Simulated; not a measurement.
**Fe2B**

**The experiment.** The Crystallography Open Database holds a cell as deposited of tetragonal Fe2B (space group I4/mcm), temperature not stated (1968): a, c = 5.109, 4.249 Å, 9.24 Å³/atom.

Computed with an electronic-structure code (plane waves, PAW, 500 eV cutoff): r²SCAN, scalar-relativistic, collinear spin, 10×10×10 k-mesh, Gaussian smearing of 0.05 eV. The datasets are the program's generated set soft_2.

```xyz
6
Lattice="-2.5471 2.5471 2.1156 2.5471 -2.5471 2.1156 2.5471 2.5471 -2.1156" Properties=species:S:1:pos:R:3 pbc="T T T"
Fe    0.8554    3.4024    0.0000
Fe    1.6917    0.8554    0.0000
Fe    1.6917   -0.8554    2.1156
Fe    0.8554    1.6917    2.1156
B     0.0000    0.0000    1.0578
B     0.0000    0.0000    3.1734
```

The chain of runs began from a cell as deposited in COD, expanded in volume.

Magnetic state: ferromagnetic, site spin moments Fe 2.45; B -0.18 μB.

The cell above was scaled in volume, and shape and atoms were relaxed at each volume within its symmetry. Energies are counted from the cell above.

Cell and atoms are those of this level's equilibrium.

```
V (Å³/atom)  ΔE (meV/atom)  P (GPa)  largest moment (μB)
       8.78           12.0     10.6                 2.38
       8.97            2.9      5.1                 2.42
       9.15            0.0      0.1                 2.46
       9.33            2.7     -4.8                 2.48
       9.52           10.6     -8.8                 2.51
       9.79              ?        ?                    ?
```

Q: Fill in the withheld row.

A: ΔE (meV/atom): 30.1, P (GPa): -14.1, largest moment (μB): 2.55.

Q: What do the points give for the equilibrium volume, the bulk modulus and its pressure derivative (third-order Birch–Murnaghan)?

A: V0 = 9.15 Å³/atom, B0 = 245 GPa, B0′ isn't fixed: the energies give 5.3, and a fit of the pressures differs by over 0.35.

B0·V0 = 245.4 GPa × 9.15 Å³ = 14.01 eV/atom sets the scale: near the minimum ΔE ≈ ½ B0 V0 x², with x = V/V0 − 1, and a pressure of 2.5 GPa squeezes the volume by about 1 %. At the ends of the curve: x = −4.0 % predicts 11.0 meV/atom and the run gives 12.0; x = +7.0 % predicts 34.7 meV/atom and the run gives 30.1. The lopsidedness is anharmonic: atoms resist being pushed together more than being pulled apart.

The moment grows with the volume: wider spacing narrows the bands, and exchange then polarises them more fully.

**Against experiment.** r²SCAN gives 5.094, 4.231 Å and 9.15 Å³/atom, −1.0 % in volume (−0.3 % in length) from the database's cell. The static lattice lacks zero-point motion and thermal expansion, roughly 0.6 to 1.4 % in volume at 300 K (room temperature assumed) by Grüneisen's rule, γ·3k_BT/(B0·V0) with γ of 1 to 2.5; that covers some of the miss, perhaps all.

The run wasn't fully tested for a lower electronic state. Site moments are of spin, integrated over atomic spheres. The moments were started parallel, and the real magnetic order may be another. The run is a metal.

Timing: 6 of the runs behind this (inputs of 6 atoms) took 2.4 to 3.3 min of wall time each (median 2.8 min), on 4 threads of Arm Neoverse N1. Launch command: `dft run input.yaml --threads 4 --pin off --max-ram 7168MiB --backend cpu --events-out ev --progress --plain --runs-dir out`. The hosts were shared, and the program was a development build.
